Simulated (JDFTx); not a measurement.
# Mg2Ge (Fm-3m) in JDFTx: equation of state

Aim: energy against volume of Mg2Ge in PBEsol, for its equilibrium volume and stiffness.

Program: JDFTx 1.7.0 (patched build). These are calculated values, not measurements. Logs are shortened: lines on timing, memory, paths and dates and some standing lists are left out, and cuts for length are marked. The log counts tension as positive stress, the text compression.

**1. Starting point**

It takes space group Fm-3m (No. 225, cubic). The conventional cell has a = 6.378 Å, b = 6.378 Å, c = 6.378 Å, α = 90.00°, β = 90.00°, γ = 90.00°. Ge (site symmetry m-3m) has 8 Mg at 2.76 Å as nearest neighbours. Around Mg (site symmetry -43m) lie 4 Ge at 2.76 Å.

**2. Equation of state, PBEsol, 20.32 Å³/atom (volume scaled by 0.94)**

Contents of Mg2Ge.in:

```
lattice \
    0.0000000000     5.9033156310     5.9033156310 \
    5.9033156310     0.0000000000     5.9033156310 \
    5.9033156310     5.9033156310     0.0000000000
coords-type Lattice
ion Ge     0.0000000000     0.0000000000     0.0000000000 1
ion Mg     0.7500000000     0.7500000000     0.7500000000 1
ion Mg     0.2500000000     0.2500000000     0.2500000000 1

ion-species pseudo/Ge.upf
ion-species pseudo/Mg.upf
elec-cutoff 42 336
elec-ex-corr gga-PBEsol
kpoint-folding 7 7 7
elec-smearing Fermi 0.0018374661
elec-n-bands 24
electronic-SCF nIterations 100 energyDiffThreshold 1e-09
electronic-minimize nIterations 30 energyDiffThreshold 1e-7
forces-output-coords Cartesian

dump-name run.$VAR
dump End Ecomponents EigStats BandEigs Kpoints Forces Stress ElecDensity Dtot KEdensity
```

Potentials or basis: PseudoDojo-SR-PBEsol-0.4.1-standard with smoothed tails.

Run with:

```
$ jdftx -c 1 -i Mg2Ge.in -o Mg2Ge.out
```

Standard output:

```text
*************** JDFTx 1.7.0 (patched build) ***************

Input parsed successfully to the following command list (including defaults):
[... the input with its defaults ...]

---------- Setting up symmetries ----------

Found 48 point-group symmetries of the bravais lattice
Found 48 space-group symmetries with basis
Applied RMS atom displacement 0 bohrs to make symmetries exact.

---------- Initializing the Grid ----------
R =
[            0      5.90332      5.90332  ]
[      5.90332            0      5.90332  ]
[      5.90332      5.90332            0  ]
unit cell volume = 411.451
G =
[  -0.532174   0.532174   0.532174  ]
[   0.532174  -0.532174   0.532174  ]
[   0.532174   0.532174  -0.532174  ]
Minimum fftbox size, Smin = [  72  72  72  ]
Chosen fftbox size, S = [  72  72  72  ]

---------- Initializing tighter grid for wavefunction operations ----------
R =
[            0      5.90332      5.90332  ]
[      5.90332            0      5.90332  ]
[      5.90332      5.90332            0  ]
unit cell volume = 411.451
G =
[  -0.532174   0.532174   0.532174  ]
[   0.532174  -0.532174   0.532174  ]
[   0.532174   0.532174  -0.532174  ]
Minimum fftbox size, Smin = [  52  52  52  ]
Chosen fftbox size, S = [  54  54  54  ]

---------- Exchange Correlation functional ----------
Initalized PBEsol GGA exchange.
Initalized PBEsol GGA correlation.

---------- Setting up pseudopotentials ----------
Width of ionic core gaussian charges (only for fluid interactions / plotting) set to 0

Reading pseudopotential file 'pseudo/Ge.upf':
  'Ge' pseudopotential, 'PBESOL' functional
  Generated using ONCVPSP code by D. R. Hamann
  14 valence electrons, 3 orbitals, 6 projectors, 1001 radial grid points, with lMax = 2
    3D    l: 2   occupation: 10.0   eigenvalue: -1.077211
    4S    l: 0   occupation:  2.0   eigenvalue: -0.431575
    4P    l: 1   occupation:  2.0   eigenvalue: -0.143216
  Core radius for overlap checks: 1.83 bohrs.

Reading pseudopotential file 'pseudo/Mg.upf':
  'Mg' pseudopotential, 'PBESOL' functional
  Generated using ONCVPSP code by D. R. Hamann
  10 valence electrons, 3 orbitals, 4 projectors, 1001 radial grid points, with lMax = 1
    2S    l: 0   occupation:  2.0   eigenvalue: -2.925002
    2P    l: 1   occupation:  6.0   eigenvalue: -1.710720
    3S    l: 0   occupation:  2.0   eigenvalue: -0.171965
  Core radius for overlap checks: 1.50 bohrs.

Initialized 2 species with 3 total atoms.

Folded 1 k-points by 7x7x7 to 343 k-points.

---------- Setting up k-points, bands, fillings ----------
Reduced to 20 k-points under symmetry.
Computing the number of bands and number of electrons
Calculating initial fillings.
nElectrons:  34.000000   nBands: 24   nStates: 20

----- Setting up reduced wavefunction bases (one per k-point) -----
average nbasis = 5352.073 , ideal nbasis = 5349.164

---------- Setting up ewald sum ----------
Optimum gaussian width for ewald sums = 2.505983 bohr.
Real space sum over 1331 unit cells with max indices [  5  5  5  ]
Reciprocal space sum over 3375 terms with max indices [  7  7  7  ]

---------- Allocating electronic variables ----------
Initializing wave functions:  linear combination of atomic orbitals
Note: number of bands (24) exceeds available atomic orbitals (19)
Ge pseudo-atom occupations:   s ( 2 )  p ( 2 )  d ( 10 )
Mg pseudo-atom occupations:   s ( 2 2 )  p ( 6 )
	FillingsUpdate:  mu: +0.366127950  nElectrons: 34.000000
LCAOMinimize: Iter:   0  F: -198.4222617513687226  |grad|_K:  3.392e-03  alpha:  1.000e+00
	FillingsUpdate:  mu: +0.330840635  nElectrons: 34.000000
LCAOMinimize: Iter:   1  F: -198.4634574018600688  |grad|_K:  1.461e-04  alpha:  5.707e-01  linmin: -1.229e-01  cgtest:  7.907e-01
LCAOMinimize: Encountered beta<0, resetting CG.
[... 6 lines of inner loops ...]
LCAOMinimize: Iter:   4  F: -198.4635297052807914  |grad|_K:  2.838e-07  alpha:  5.469e-01  linmin: -1.120e-04  cgtest:  4.348e-04
	FillingsUpdate:  mu: +0.329815946  nElectrons: 34.000000
LCAOMinimize: Iter:   5  F: -198.4635297057010632  |grad|_K:  4.149e-09  alpha:  9.063e-01  linmin:  3.161e-03  cgtest: -6.087e-02
LCAOMinimize: Converged (|Delta F|<1.000000e-06 for 2 iters).

-------- Electronic minimization -----------
Will mix electronic density at each iteration.
	FillingsUpdate:  mu: +0.329815946  nElectrons: 34.000000
	FillingsUpdate:  mu: +0.301226198  nElectrons: 34.000000
SCF: Cycle:  0   F: -198.561271100884881   dF: -9.774e-02   |Residual|: 1.045e-01   |deigs|: 9.281e-02
	FillingsUpdate:  mu: +0.291721694  nElectrons: 34.000000
SCF: Cycle:  1   F: -198.584161261876801   dF: -2.289e-02   |Residual|: 3.858e-02   |deigs|: 3.227e-02
	FillingsUpdate:  mu: +0.287886342  nElectrons: 34.000000
SCF: Cycle:  2   F: -198.587434285588358   dF: -3.273e-03   |Residual|: 1.001e-02   |deigs|: 1.725e-02
	FillingsUpdate:  mu: +0.288121947  nElectrons: 34.000000
SCF: Cycle:  3   F: -198.587444364555523   dF: -1.008e-05   |Residual|: 2.371e-03   |deigs|: 2.092e-03
	FillingsUpdate:  mu: +0.288046864  nElectrons: 34.000000
SCF: Cycle:  4   F: -198.587448058952901   dF: -3.694e-06   |Residual|: 1.517e-03   |deigs|: 5.621e-04
	FillingsUpdate:  mu: +0.288084200  nElectrons: 34.000000
SCF: Cycle:  5   F: -198.587448714545843   dF: -6.556e-07   |Residual|: 5.381e-04   |deigs|: 3.816e-04
	FillingsUpdate:  mu: +0.288089331  nElectrons: 34.000000
SCF: Cycle:  6   F: -198.587448801747144   dF: -8.720e-08   |Residual|: 3.300e-04   |deigs|: 7.702e-05
	FillingsUpdate:  mu: +0.288097915  nElectrons: 34.000000
SCF: Cycle:  7   F: -198.587448828596990   dF: -2.685e-08   |Residual|: 5.964e-05   |deigs|: 7.329e-05
	FillingsUpdate:  mu: +0.288099218  nElectrons: 34.000000
SCF: Cycle:  8   F: -198.587448831115978   dF: -2.519e-09   |Residual|: 6.958e-05   |deigs|: 2.005e-05
	FillingsUpdate:  mu: +0.288099113  nElectrons: 34.000000
SCF: Cycle:  9   F: -198.587448831882881   dF: -7.669e-10   |Residual|: 2.476e-05   |deigs|: 1.619e-05
	FillingsUpdate:  mu: +0.288099214  nElectrons: 34.000000
SCF: Cycle: 10   F: -198.587448832119463   dF: -2.366e-10   |Residual|: 1.621e-05   |deigs|: 1.144e-05
SCF: Converged (|Delta E|<1.000000e-09 for 2 iters).

Setting wave functions to eigenvectors of Hamiltonian

# Stress tensor in Cartesian coordinates [Eh/a0^3]:
[  -0.00011146            0            0  ]
[            0  -0.00011146            0  ]
[            0            0  -0.00011146  ]

# Ionic positions in lattice coordinates:
ion Ge   0.000000000000000   0.000000000000000   0.000000000000000 1
ion Mg   0.750000000000000   0.750000000000000   0.750000000000000 1
ion Mg   0.250000000000000   0.250000000000000   0.250000000000000 1

# Forces in Cartesian coordinates:
force Ge   0.000000000000000  -0.000000000000000   0.000000000000000 1
force Mg  -0.000000000000000   0.000000000000000  -0.000000000000000 1
force Mg  -0.000000000000000  -0.000000000000000   0.000000000000000 1

# Energy components:
   Eewald =     -105.1373607950592799
       EH =       70.2727885331561453
     Eloc =     -187.2064548456253021
      Enl =      -83.2892483438605780
      Exc =      -37.2397201217348055
 Exc_core =        9.2549487791654741
       KE =      134.7576499975819786
-------------------------------------
     Etot =     -198.5873967963763960
       TS =        0.0000520357430753
-------------------------------------
        F =     -198.5874488321194633

IonicMinimize: Iter:   0  F: -198.587448832119463  |grad|_K:       -nan
IonicMinimize: None of the convergence criteria satisfied after 0 iterations.

#--- Lowdin population analysis ---
# oxidation-state Ge -2.328
# oxidation-state Mg +1.330 +1.330

Dumping 'run.eigStats' ...
	eMin: -2.495096 at state 0 ( [ +0.000000 +0.000000 +0.000000 ] spin 0 )
	HOMO: +0.285593 at state 0 ( [ +0.000000 +0.000000 +0.000000 ] spin 0 )
	mu  : +0.288099
	LUMO: +0.291700 at state 14 ( [ +0.000000 +0.428571 +0.428571 ] spin 0 )
	eMax: +0.694714 at state 15 ( [ +0.000000 +0.428571 -0.428571 ] spin 0 )
	HOMO-LUMO gap: +0.006107
	Optical gap  : +0.048911 at state 0 ( [ +0.000000 +0.000000 +0.000000 ] spin 0 )
Done!
[note: the Lowdin charges miss the electrons that lie outside the files' atomic orbitals]
```

Run time: 43 s. Hardware: 1 thread of AMD EPYC 9R45 (Zen 5), shared host; peak memory 0.2 GiB.

Results:

- Free energy: -5403.8398 eV
- Pressure: 3.3 GPa
- Band gap on the k mesh: 0.17 eV, indirect (least direct gap 1.33 eV)

Caveat: an odd mesh through Γ misses points on the zone boundary, where band edges often lie.

**3. Equation of state, PBEsol, 20.76 Å³/atom (volume scaled by 0.96)**

Mg2Ge.in, as its differences from that of step 2:

```diff
@@ -1,5 +1,5 @@
 lattice \
-    0.0000000000     5.9033156310     5.9033156310 \
-    5.9033156310     0.0000000000     5.9033156310 \
-    5.9033156310     5.9033156310     0.0000000000
+    0.0000000000     5.9448896460     5.9448896460 \
+    5.9448896460     0.0000000000     5.9448896460 \
+    5.9448896460     5.9448896460     0.0000000000
 coords-type Lattice
@@ -21,2 +21,2 @@
 dump-name run.$VAR
-dump End Ecomponents EigStats BandEigs Kpoints Forces Stress ElecDensity Dtot KEdensity
+dump End Ecomponents EigStats BandEigs Kpoints Forces Stress
```

Potentials or basis: PseudoDojo-SR-PBEsol-0.4.1-standard with smoothed tails.

Run with:

```
$ jdftx -c 1 -i Mg2Ge.in -o Mg2Ge.out
```

Run time: 43 s. Hardware: 1 thread of AMD EPYC 9R45 (Zen 5), shared host; peak memory 0.2 GiB.

The run converged. Its results:

```
Free energy            : -5403.8611 eV
Pressure               : 2.0 GPa
Band gap on the k mesh : 0.18 eV, indirect (least direct gap 1.21 eV)
```

Caveat: an odd mesh through Γ misses points on the zone boundary, where band edges often lie.

**4. Equation of state, PBEsol, 21.19 Å³/atom (volume scaled by 0.98)**

Mg2Ge.in, as its differences from that of step 3:

```diff
@@ -1,5 +1,5 @@
 lattice \
-    0.0000000000     5.9448896460     5.9448896460 \
-    5.9448896460     0.0000000000     5.9448896460 \
-    5.9448896460     5.9448896460     0.0000000000
+    0.0000000000     5.9858901805     5.9858901805 \
+    5.9858901805     0.0000000000     5.9858901805 \
+    5.9858901805     5.9858901805     0.0000000000
 coords-type Lattice
```

Run with:

```
$ jdftx -c 1 -i Mg2Ge.in -o Mg2Ge.out
```

Wall time 45 s (1 thread of AMD EPYC 9R45 (Zen 5), shared host); peak memory 0.21 GiB.

It converged, with:

```
Free energy            : -5403.8721 eV
Pressure               : 0.7 GPa
Band gap on the k mesh : 0.20 eV, indirect (least direct gap 1.09 eV)
```

Caveat: an odd mesh through Γ misses points on the zone boundary, where band edges often lie.

**5. Equation of state, PBEsol, 21.62 Å³/atom**

Mg2Ge.in, as its differences from that of step 4:

```diff
@@ -1,5 +1,5 @@
 lattice \
-    0.0000000000     5.9858901805     5.9858901805 \
-    5.9858901805     0.0000000000     5.9858901805 \
-    5.9858901805     5.9858901805     0.0000000000
+    0.0000000000     6.0263366114     6.0263366114 \
+    6.0263366114     0.0000000000     6.0263366114 \
+    6.0263366114     6.0263366114     0.0000000000
 coords-type Lattice
```

Run with:

```
$ jdftx -c 1 -i Mg2Ge.in -o Mg2Ge.out
```

Run time: 45 s. Hardware: 1 thread of AMD EPYC 9R45 (Zen 5), shared host; peak memory 0.21 GiB.

Results (log left out):

| Quantity | Value |
| --- | --- |
| Free energy | -5403.8739 eV |
| Pressure | -0.3 GPa |
| Band gap on the k mesh | 0.22 eV, indirect (least direct gap 0.98 eV) |

Caveat: an odd mesh through Γ misses points on the zone boundary, where band edges often lie.

**6. Equation of state, PBEsol, 22.05 Å³/atom (volume scaled by 1.02)**

Mg2Ge.in, as its differences from that of step 5:

```diff
@@ -1,5 +1,5 @@
 lattice \
-    0.0000000000     6.0263366114     6.0263366114 \
-    6.0263366114     0.0000000000     6.0263366114 \
-    6.0263366114     6.0263366114     0.0000000000
+    0.0000000000     6.0662472885     6.0662472885 \
+    6.0662472885     0.0000000000     6.0662472885 \
+    6.0662472885     6.0662472885     0.0000000000
 coords-type Lattice
```

Potentials or basis: PseudoDojo-SR-PBEsol-0.4.1-standard with smoothed tails.

Run with:

```
$ jdftx -c 1 -i Mg2Ge.in -o Mg2Ge.out
```

It took 46 s on 1 thread of AMD EPYC 9R45 (Zen 5), shared host; peak memory 0.22 GiB.

It converged, with:

```
Free energy            : -5403.8674 eV
Pressure               : -1.3 GPa
Band gap on the k mesh : 0.23 eV, indirect (least direct gap 0.87 eV)
```

Caveat: an odd mesh through Γ misses points on the zone boundary, where band edges often lie.

**7. Equation of state, PBEsol, 22.49 Å³/atom (volume scaled by 1.04)**

Mg2Ge.in, as its differences from that of step 6:

```diff
@@ -1,5 +1,5 @@
 lattice \
-    0.0000000000     6.0662472885     6.0662472885 \
-    6.0662472885     0.0000000000     6.0662472885 \
-    6.0662472885     6.0662472885     0.0000000000
+    0.0000000000     6.1056396085     6.1056396085 \
+    6.1056396085     0.0000000000     6.1056396085 \
+    6.1056396085     6.1056396085     0.0000000000
 coords-type Lattice
```

Run with:

```
$ jdftx -c 1 -i Mg2Ge.in -o Mg2Ge.out
```

Run time: 46 s. Hardware: 1 thread of AMD EPYC 9R45 (Zen 5), shared host; peak memory 0.21 GiB.

The run converged. Its results:

```
Free energy            : -5403.8533 eV
Pressure               : -2.2 GPa
Band gap on the k mesh : 0.25 eV, indirect (least direct gap 0.77 eV)
```

Caveat: an odd mesh through Γ misses points on the zone boundary, where band edges often lie.

**8. Equation of state, PBEsol, 22.92 Å³/atom (volume scaled by 1.06)**

Mg2Ge.in, as its differences from that of step 7:

```diff
@@ -1,5 +1,5 @@
 lattice \
-    0.0000000000     6.1056396085     6.1056396085 \
-    6.1056396085     0.0000000000     6.1056396085 \
-    6.1056396085     6.1056396085     0.0000000000
+    0.0000000000     6.1445300812     6.1445300812 \
+    6.1445300812     0.0000000000     6.1445300812 \
+    6.1445300812     6.1445300812     0.0000000000
 coords-type Lattice
```

Run with:

```
$ jdftx -c 1 -i Mg2Ge.in -o Mg2Ge.out
```

Wall time 47 s (1 thread of AMD EPYC 9R45 (Zen 5), shared host); peak memory 0.21 GiB.

It converged, with:

| Quantity | Value |
| --- | --- |
| Free energy | -5403.8325 eV |
| Pressure | -3.0 GPa |
| Band gap on the k mesh | 0.26 eV, indirect (least direct gap 0.67 eV) |

Caveat: an odd mesh through Γ misses points on the zone boundary, where band edges often lie.

**9. Equation of state, PBEsol**

Potentials or basis: PseudoDojo-SR-PBEsol-0.4.1-standard with smoothed tails.

This step only gathers the single runs of the series.

What came out:

```yaml
Equilibrium_volume: 21.49 Å³/atom
Bulk_modulus: 53 GPa
Pressure_derivative_of_the_bulk_modulus: 4.1
```

Energy against volume, from the lowest point:
```tsv
volume (Å³/atom)	energy (meV/atom)
20.324	11.38
20.756	4.28
21.188	0.60
21.621	0.00
22.053	2.17
22.486	6.85
22.918	13.80
```
